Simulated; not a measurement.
Write the native input for the program that does the following.

```
Task                : relaxation of cell and atoms
Functional          : HSEsol
Potentials or basis : built-in PAW
Cutoff              : 420 eV (not typed: the program's choice for these potentials)
k mesh              : 6 × 6 × 6
Occupations         : fermi-dirac, width 0.05 eV
Spin                : collinear spin, ferromagnetic start
Starting moments    : [0.6, 4.0] μB
```

MnIr:

```xyz
2
Lattice="1.3246 0.7648 4.2399 -1.3246 0.7648 4.2399 0.0000 -1.5295 4.2399" Properties=species:S:1:pos:R:3 pbc="T T T"
Ir    0.0000    0.0000    0.0000
Mn    0.0000    0.0000    6.3598
```

The cell comes from a database or a generator and needn't be the stable form of this composition.

These files were run (other wordings do the same):

input.yaml

```yaml
crystal:
  lattice:
    - [1.3245967099, 0.764756267, 4.2398614195]
    - [-1.3245967099, 0.764756267, 4.2398614195]
    - [0.0, -1.5295125341, 4.2398614195]
  atoms:
    - { symbol: Ir, position: [0.0, 0.0, 0.0], spin: 0.6 }
    - { symbol: Mn, position: [0.5, 0.5, 0.5], spin: 4.0 }
hamiltonian:
  xc:
    exchange: hjs_pbesol
    correlation: pbesol
    exx: { coeff: 0.25, omega: 0.207 }
  pseudopotentials: { kind: paw }
magnetization:
  spin_polarized: true
kpoints:
  mp_grid: { grid: [6, 6, 6] }
scf:
  occupations: { method: fermi_dirac, width: 0.05 }
output:
  forces: true
  stress: true
  eigenvalues: true
relax:
  f_tol: 0.01
  max_steps: 40
  cell: { stress_tol: 0.05 }
```

Potentials or basis: built-in PAW.

Command:

```bash
$ dft run input.yaml --threads 2 --pin off --max-ram 5632MiB --backend cpu --events-out ev --progress --plain --runs-dir out
```

It gave:

```
Relaxed volume                         : 14.54 Å³/atom
Relaxed cell                           : a = 4.533 Å, b = 4.533 Å, c = 4.533 Å, α = 36.21°, β = 36.21°, γ = 36.21°
Space group after relaxing (to 0.05 Å) : R-3m (No. 166)
Energy gained by relaxing              : 140.2 meV/atom
Ionic steps                            : 8
Pressure after relaxing                : 0.0 GPa
Band gap on the k mesh                 : none (metal or under the smearing width)
Net moment                             : 4.96 μB per cell
Absolute moment                        : 5.00 μB per cell
Site moments                           : Ir +0.62; Mn +4.17 μB
```

Caveat: the k mesh is coarse (spacing up to 0.46 Å⁻¹), so the values aren't converged, least of all with exact exchange; the magnetic or orbital state may not be the lowest; the plane-wave basis is chosen anew once the cell has moved, so the energies of steps on either side of that aren't comparable; the PAW data sets come from PBE, with cores solved anew for the run's functional, which leaves a small shift of forces and pressure.

Run time: 5.1 min on 2 threads of Arm Neoverse V2 (shared host), peak memory 1.3 GiB.
